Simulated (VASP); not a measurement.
The system is SiO2.

```
CELL_PARAMETERS angstrom
4.91497 0.00000 0.00000
-2.45748 4.25649 0.00000
0.00000 0.00000 5.43130
ATOMIC_POSITIONS crystal
Si 0.46891 0.00000 0.33333
Si 0.00000 0.46891 0.66667
Si 0.53109 0.53109 0.00000
O 0.85583 0.58661 0.88178
O 0.73078 0.14417 0.54844
O 0.41339 0.26922 0.21511
O 0.14417 0.73078 0.45156
O 0.58661 0.85583 0.11822
O 0.26922 0.41339 0.78489
```

The cell comes from a database or a generator and needn't be the stable form of this composition.

```yaml
Program: VASP 6.6.1
Task: single point
Functional: PBE
Potentials_or_basis: VASP PAW PBE potentials, release 64 (Si, O)
Cutoff: 520 eV
k_mesh: 6 × 6 × 5
Occupations: fermi-dirac, width 0.05 eV
Spin: no spin polarisation
```

On this cell: pressure 5.7 GPa; largest force 0.280 eV/Å; band gap on the k mesh 5.95 eV, indirect (least direct gap 6.25 eV).

The same run follows on a disturbed copy (atoms moved at random, drawn with an rms of 0.05 Å):

```
Si O
1.0
     4.91497    0.00000    0.00000
    -2.45748    4.25649    0.00000
     0.00000    0.00000    5.43130
Si O
3 6
Direct
  0.47258 0.00540 0.33255
  0.99837 0.47103 0.66430
  0.52779 0.53689 0.00276
  0.85753 0.60656 0.88538
  0.73066 0.14649 0.54703
  0.40259 0.26428 0.21508
  0.14973 0.72301 0.44494
  0.58375 0.85276 0.12073
  0.26534 0.40471 0.78643
```

Q: What changes?

A: The energy moves by +14.8 meV/atom; pressure 5.1 GPa; largest force 2.006 eV/Å; band gap on the k mesh 5.83 eV, indirect (least direct gap 6.14 eV).

Forces on the atoms (eV/Å):
```
Si  -0.562 -0.434 -0.158
Si   0.038  0.488  1.524
Si   0.436 -1.519 -0.414
O    1.458 -0.590 -1.245
O    0.174 -0.091  0.469
O   -0.047  0.411 -0.123
O   -0.422  0.184  0.054
O   -0.253  1.416  0.237
O   -0.824  0.136 -0.345
```

Stress tensor (GPa, compression positive):
```
3.93 0.54 0.82
0.54 7.18 0.80
0.82 0.80 4.20
```

Caveats: an odd mesh through Γ misses points on the zone boundary, where band edges often lie.

Of two timed runs behind this (PBE single point; inputs of 9 atoms), the shorter needed 89 s of wall time and the longer 4.2 min, on one MPI rank of Intel Xeon Platinum 8488C (Sapphire Rapids). Launch command: `mpirun -np 1 vasp_std > vasp.out`. The hosts were shared, so the times are rough.
